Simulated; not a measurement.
Set up this calculation, as the native input.

* Task: single point
* Functional: PBEsol
* Potentials or basis: built-in PAW
* Cutoff: 420 eV (not typed: the program's choice for these potentials)
* k mesh: 9 × 9 × 9
* Occupations: fermi-dirac, width 0.05 eV
* Spin: no spin polarisation

The system is AlIr.

```
Ir Al
1.0
     2.99455    0.00000    0.00000
     0.00000    2.99455    0.00000
     0.00000    0.00000    2.99455
Ir Al
1 1
Direct
  0.50000 0.50000 0.50000
  0.00000 0.00000 0.00000
```

The cell comes from a database or a generator and needn't be the stable form of this composition.

One way to write it, as run:

input.yaml

```yaml
crystal:
  lattice:
    - [2.99455485, 0.0, 0.0]
    - [0.0, 2.99455485, 0.0]
    - [0.0, 0.0, 2.99455485]
  atoms:
    - { symbol: Ir, position: [0.5, 0.5, 0.5] }
    - { symbol: Al, position: [0.0, 0.0, 0.0] }
hamiltonian:
  xc: pbesol
  pseudopotentials: { kind: paw }
kpoints:
  mp_grid: { grid: [9, 9, 9] }
scf:
  occupations: { method: fermi_dirac, width: 0.05 }
output:
  forces: true
  stress: true
  eigenvalues: true
```

Potentials or basis: built-in PAW.

Launch:

```sh
$ dft run input.yaml --threads 2 --pin off --max-ram 5632MiB --backend cpu --events-out ev --progress --plain --runs-dir out
```

It gave:

```yaml
Pressure: -1.5 GPa
Band_gap_on_the_k_mesh: none (metal or under the smearing width)
```

Caveat: the PAW data sets come from PBE, with cores solved anew for the run's functional, which leaves a small shift of forces and pressure.

Run time: 0.7 s on 2 threads of Arm Neoverse V1, on a shared host, peak memory 0.27 GiB.
